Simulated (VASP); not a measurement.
# ZnSnO3 (R-3) in VASP: further runs

One crystal, ZnSnO3, is run at these levels: PBEsol; tasks: single point.

Program: VASP 6.6.1. These are calculated values, not measurements. Logs are shortened: lines on timing, memory, paths and dates and some standing lists are left out, and cuts for length are marked.

## Step 1: Starting point

It takes space group R-3 (No. 148, trigonal). Conventional cell: a = 5.379 Å, b = 5.379 Å, c = 14.295 Å, α = 90.00°, β = 90.00°, γ = 120.00°. Sn (site symmetry 3) is surrounded by 6 O at 2.07 to 2.15 Å. Around Zn (site symmetry 3) lie 6 O at 2.06 to 2.34 Å. O (site symmetry 1) is surrounded by 2 Zn at 2.06 to 2.34 Å and 2 Sn at 2.07 to 2.15 Å.

The cell comes from a database or a generator and needn't be the stable form of this composition.

## Step 2: Single point, PBEsol

Input file INCAR:

```
SYSTEM = ZnSnO3
PREC = Accurate
ENCUT = 900
EDIFF = 1E-7
ISMEAR = 0
SIGMA = 0.05
LREAL = .False.
LASPH = .True.
NELM = 100
ALGO = Normal
ISIF = 2
LWAVE = .False.
LCHARG = .False.
GGA = PS
NBANDS = 55
ADDGRID = .False.
```

Input file KPOINTS:

```
Automatic mesh
0
Gamma
  4 4 4
  0 0 0
```

Input file POSCAR:

```
ZnSnO3
1.0
    2.6895127875      1.5527909318      4.7649044127
   -2.6895127875      1.5527909318      4.7649044127
    0.0000000000     -3.1055818637      4.7649044127
Sn Zn O
2 2 6
Direct
    0.8500380000      0.8500380000      0.8500380000
    0.1499620000      0.1499620000      0.1499620000
    0.6345380000      0.6345380000      0.6345380000
    0.3654620000      0.3654620000      0.3654620000
    0.2401540000      0.9500130000      0.5542380000
    0.5542380000      0.2401540000      0.9500130000
    0.9500130000      0.5542380000      0.2401540000
    0.4457620000      0.7598460000      0.0499870000
    0.7598460000      0.0499870000      0.4457620000
    0.0499870000      0.4457620000      0.7598460000
```

Potentials or basis: VASP PAW PBE potentials, release 64 (Sn_d, Zn, O).

Command:

```bash
$ cat potpaw_PBE.64/Sn_d/POTCAR potpaw_PBE.64/Zn/POTCAR potpaw_PBE.64/O/POTCAR > POTCAR
$ mpirun -np 1 vasp_std > vasp.out
```

OUTCAR:

```text
SYSTEM = ZnSnO3
   PREC = Accurate
   ENCUT = 900
   EDIFF = 1E-7
   ISMEAR = 0
   LREAL = .False.
   LASPH = .True.
   NELM = 100
   ISIF = 2
   GGA = PS

 Found     14 irreducible k-points:

 Following reciprocal coordinates:
            Coordinates               Weight
  0.000000  0.000000  0.000000      1.000000
  0.250000  0.000000  0.000000      6.000000
  0.500000  0.000000  0.000000      3.000000
  0.250000  0.250000  0.000000      6.000000
  0.500000  0.250000  0.000000      6.000000
  0.500000  0.000000 -0.250000      6.000000
   k-points           NKPTS =     14   k-points in BZ     NKDIM =     14   number of bands    NBANDS=     55
   number of dos      NEDOS =    301   number of ions     NIONS =     10
   total plane-waves  NPLWV = 175616
   dimension x,y,z NGX =    56 NGY =   56 NGZ =   56
   dimension x,y,z NGXF=   112 NGYF=  112 NGZF=  112
   ions per type =               2   2   6
   NGX,Y,Z   is equivalent  to a cutoff of  16.37, 16.37, 16.37 a.u.
   NGXF,Y,Z  is equivalent  to a cutoff of  32.74, 32.74, 32.74 a.u.
 SYSTEM =  ZnSnO3
   PREC   = accura    normal or accurate (medium, high low for compatibility)
   ISTART =      0    job   : 0-new  1-cont  2-samecut
   ICHARG =      2    charge: 1-file 2-atom 10-const
   ISPIN  =      1    spin polarized calculation?
   LNONCOLLINEAR =      F non collinear calculations
   LSORBIT =      F    spin-orbit coupling
   LASPH  =      T    aspherical Exc in radial PAW
   ENCUT  =  900.0 eV  66.15 Ry    8.13 a.u.  13.91 13.91 13.91*2*pi/ulx,y,z
   NELM   =    100;   NELMIN=  2; NELMDL= -5     # of ELM steps
   EDIFF  = 0.1E-06   stopping-criterion for ELM
   LREAL  =      F    real-space projection
   EDIFFG = 0.1E-05   stopping-criterion for IOM
   NSW    =      0    number of steps for IOM
   IBRION =     -1    ionic relax: 0-MD 1-quasi-New 2-CG
   NFREE  =      0    steps in history (QN), initial steepest desc. (CG)
   ISIF   =      2    stress and relaxation
   ISYM   =      2    0-nonsym 1-usesym 2-fastsym
   POTIM  = 0.5000    time-step for ionic-motion
   TEBEG  =    0.0;   TEEND  =   0.0 temperature during run
   PSTRESS=    0.0 pullay stress
   NELECT =      88.0000    total number of electrons
   NUPDOWN=      -1.0000    fix difference up-down
   EMIN   =  10.00;   EMAX   =-10.00  energy-range for DOS
   EFERMI =   0.00;   METHOD = LEGACY
   ISMEAR =     0;   SIGMA  =   0.05  broadening in eV -4-tet -1-fermi 0-gaus
   EFERMI_NEDOS =   21; number of points for ismear=-14 and -15
   IALGO  =     38    algorithm
   IMIX   =      4    mixing-type and parameters
     AMIX     =   0.40;   BMIX     =  1.00
     AMIX_MAG =   1.60;   BMIX_MAG =  1.00
  volume/ion in A,a.u.               =      11.94        80.57
  Fermi-wavevector in a.u.,A,eV,Ry     =   1.478785  2.794498 29.753290  2.186805
  Thomas-Fermi vector in A             =   2.593023
   LORBIT       =      0    0 simple, 1 ext, 2 COOP (PROOUT), +10 PAW based schemes
   GGA     = PS    functional components
   LHFCALC =     F    Hartree Fock is set to
   AEXX    =    0.0000 exact exchange contribution
   IVDW    =     0    specifies the selected vdW correction
   LEPSILON=     F    determine dielectric tensor
   LRPA    =     F    only Hartree local field effects (RPA)
 non-spin polarized calculation
 Gauss-broadening in eV      SIGMA  =   0.05
  energy-cutoff  :      900.00
  volume of cell :      119.40
 maximum number of plane-waves:      7356
   NGX = 27   NGY = 27   NGZ = 27

 number of electron      88.0000007 magnetization

 Free energy of the ion-electron system (eV)
  ---------------------------------------------------
  ext. energy  EPLUGINS =         0.00000000
  ---------------------------------------------------
  free energy    TOTEN  =       -58.54775737 eV

  energy without entropy =      -58.54775737  energy(sigma->0) =      -58.54775737

 E-fermi :   3.8685     XC(G=0): -11.4720

 val. band max:        3.6163692873   @ k =   0.2500   0.0000   0.0000
 cond. band min:       4.8264301966   @ k =   0.0000   0.0000   0.0000
 fundamental gap:      1.2100609093
 Fermi energy:         3.8685391874

 k-point     1 :       0.0000    0.0000    0.0000
  band No.  band energies     occupation
      1     -16.6022      2.00000
      2     -16.6022      2.00000
      3     -16.3617      2.00000
      4     -16.3617      2.00000
      5     -16.0871      2.00000
      6     -16.0122      2.00000
[... 47 lines left out ...]
     54      13.2457      0.00000
     55      14.1122      0.00000

 k-point     2 :       0.2500    0.0000    0.0000
  band No.  band energies     occupation
      1     -16.6802      2.00000
      2     -16.6305      2.00000
      3     -16.3282      2.00000
      4     -16.2718      2.00000
      5     -16.0858      2.00000
      6     -16.0428      2.00000
[... 47 lines left out ...]
     54      13.8503      0.00000
     55      14.2339      0.00000

 k-point     3 :       0.5000    0.0000    0.0000
  band No.  band energies     occupation
      1     -16.7329      2.00000
      2     -16.6520      2.00000
      3     -16.3030      2.00000
      4     -16.2082      2.00000
      5     -16.0847      2.00000
      6     -16.0699      2.00000
[... 47 lines left out ...]
     54      13.7961      0.00000
     55      14.3415      0.00000

 k-point     4 :       0.2500    0.2500    0.0000
  band No.  band energies     occupation
      1     -16.6739      2.00000
      2     -16.6386      2.00000
      3     -16.3263      2.00000
      4     -16.2718      2.00000
      5     -16.0851      2.00000
      6     -16.0446      2.00000
[... 47 lines left out ...]
     54      13.9904      0.00000
     55      14.1212      0.00000

 k-point     5 :       0.5000    0.2500    0.0000
  band No.  band energies     occupation
      1     -16.7626      2.00000
      2     -16.5766      2.00000
      3     -16.4160      2.00000
      4     -16.1312      2.00000
      5     -16.0870      2.00000
      6     -16.0639      2.00000
[... 47 lines left out ...]
     54      13.9682      0.00000
     55      14.2767      0.00000

 k-point     6 :       0.5000    0.0000   -0.2500
  band No.  band energies     occupation
      1     -16.7644      2.00000
      2     -16.5767      2.00000
      3     -16.4132      2.00000
      4     -16.1303      2.00000
      5     -16.0868      2.00000
      6     -16.0658      2.00000
[... 47 lines left out ...]
     54      13.7580      0.00000
     55      14.3934      0.00000

 [... further k-points ...]

------------------------ aborting loop because EDIFF is reached ----------------------------------------

  FORCE on cell =-STRESS in cart. coord.  units (eV):
  Direction    XX          YY          ZZ          XY          YZ          ZX
  --------------------------------------------------------------------------------------
  -------------------------------------------------------------------------------------
  Total       -4.7831679     -4.7831679     -4.2647713      0.0000002      0.0000000      0.0000000
  in kB      -64.1850919    -64.1850919    -57.2287530      0.0000021      0.0000000      0.0000000
  external PRESSURE =     -61.8663123 kB  Pullay stress =       0.0000000 kB

 VOLUME and BASIS-vectors are now :
 -----------------------------------------------------------------------------
  energy-cutoff  :      900.00
  volume of cell :      119.40
      direct lattice vectors                 reciprocal lattice vectors
     2.689512788  1.552790932  4.764904413     0.185907277  0.107333617  0.069955933
    -2.689512788  1.552790932  4.764904413    -0.185907277  0.107333617  0.069955933
     0.000000000 -3.105581864  4.764904413     0.000000000 -0.214667233  0.069955933

 POSITION                                       TOTAL-FORCE (eV/Angst)
 -----------------------------------------------------------------------------------
      0.00000     -0.00000     12.15105         0.000000      0.000000     -0.072539
      0.00000     -0.00000      2.14366         0.000000     -0.000000      0.072539
      0.00000     -0.00000      9.07054         0.000000      0.000000     -0.018077
      0.00000     -0.00000      5.22417         0.000000     -0.000000      0.018077
     -1.90917      0.12685      8.31192         0.000723      0.019922     -0.045284
      0.84473     -1.71682      8.31192        -0.017615     -0.009335     -0.045284
      1.06444      1.58997      8.31192         0.016892     -0.010587     -0.045284
     -0.84473      1.71682      5.98279         0.017615      0.009335      0.045284
      1.90917     -0.12685      5.98279        -0.000723     -0.019922      0.045284
     -1.06444     -1.58997      5.98279        -0.016892      0.010587      0.045284
 -----------------------------------------------------------------------------------
    total drift:                                0.000000      0.000000      0.000000

  FREE ENERGIE OF THE ION-ELECTRON SYSTEM (eV)
  ---------------------------------------------------
  free  energy   TOTEN  =       -58.5477573713 eV

  energy  without entropy=      -58.5477573713  energy(sigma->0) =      -58.54775737
```

It took 3.8 min on 1 thread of Intel Xeon Platinum 8488C (Sapphire Rapids), shared host; peak memory 0.53 GiB.

The run converged, but some of its settings lie outside the range that counts as converged, so its numbers aren't taken as properties of the crystal.

What came out:

```yaml
Free_energy: -58.5478 eV
Pressure: -6.2 GPa
Largest_force: 0.073 eV/Å
Band_gap_on_the_k_mesh: 1.21 eV, indirect (least direct gap 1.27 eV)
```

Caveat: the PAW data sets were made with another functional, which shifts forces and pressure a little; spin-orbit coupling is left out, which moves the levels of the heavy elements.

## Step 3: Single point, PBEsol

Edit INCAR of step 2 so:

```diff
@@ -2,3 +2,3 @@
 PREC = Accurate
-ENCUT = 900
+ENCUT = 550
 EDIFF = 1E-7
```

Input file KPOINTS:

```
Automatic mesh
0
Gamma
  6 6 6
  0 0 0
```

POSCAR is that of step 2.

Potentials or basis: VASP PAW PBE potentials, release 64 (Sn_d, Zn, O).

Command:

```bash
$ cat potpaw_PBE.64/Sn_d/POTCAR potpaw_PBE.64/Zn/POTCAR potpaw_PBE.64/O/POTCAR > POTCAR
$ mpirun -np 1 vasp_std > vasp.out
```

Run time: 5.4 min. Hardware: 1 thread of Intel Xeon Platinum 8488C (Sapphire Rapids), shared host; peak memory 0.46 GiB.

These settings aren't checked as converged: the numbers below hold their error.

What came out:

| Quantity | Value |
| --- | --- |
| Free energy | -58.5240 eV |
| Pressure | -6.3 GPa |
| Largest force | 0.071 eV/Å |
| Band gap on the k mesh | 1.20 eV, indirect (least direct gap 1.27 eV) |

Caveat: the PAW data sets were made with another functional, which shifts forces and pressure a little; spin-orbit coupling is left out, which moves the levels of the heavy elements.
